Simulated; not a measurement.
In2Pt (Damiaoite):

```
Pt In
1.0
     0.00000    3.18200    3.18200
     3.18200    0.00000    3.18200
     3.18200    3.18200    0.00000
Pt In
1 2
Direct
  0.00000 0.00000 0.00000
  0.75000 0.75000 0.75000
  0.25000 0.25000 0.25000
```

* Program: an electronic-structure code
* Task: relaxation of cell and atoms
* Functional: LDA
* Potentials or basis: built-in PAW
* Cutoff: 420 eV (not typed: the program's choice for these potentials)
* k mesh: 7 × 7 × 7
* Occupations: fermi-dirac, width 0.05 eV
* Spin: no spin polarisation

At the start: volume 21.48 Å³/atom.

**Question.** How do energy, volume and symmetry change on relaxing?

**Answer.** It ends after 4 steps and the volume is 20.98 Å³/atom (-2.3 %); space group Fm-3m (No. 225, to 0.05 Å).

Step by step:
```tsv
step	energy change (eV)	largest force (eV/Å)	volume (Å³)
1	0.0000	0.0000	64.44
2	-0.0131	0.0000	63.04
3	-0.0132	0.0000	62.93
4	-0.0128	0.0000	62.93
```

Final structure:
```xyz
3
Lattice="0.0000 3.1569 3.1569 3.1569 0.0000 3.1569 3.1569 3.1569 0.0000" Properties=species:S:1:pos:R:3 pbc="T T T"
Pt    0.0000    0.0000    0.0000
In    4.7354    4.7354    4.7354
In    1.5785    1.5785    1.5785
```

Caveat: the plane-wave basis is chosen anew once the cell has moved, so the energies of steps on either side of that aren't comparable; the PAW data sets come from PBE, with cores solved anew for the run's functional, which leaves a small shift of forces and pressure.

Cost: a run of the LDA cell relaxation behind this (3 atoms in its input) took 7.1 s of wall time on one thread of Intel Xeon at 2.3 GHz, with a peak memory of 0.38 GiB. Launch command: `dft run input.yaml --threads 1 --pin off --max-ram 3584MiB --backend cpu --events-out ev --progress --plain --runs-dir out`. The host was shared, so the time is rough. The program was a development build.
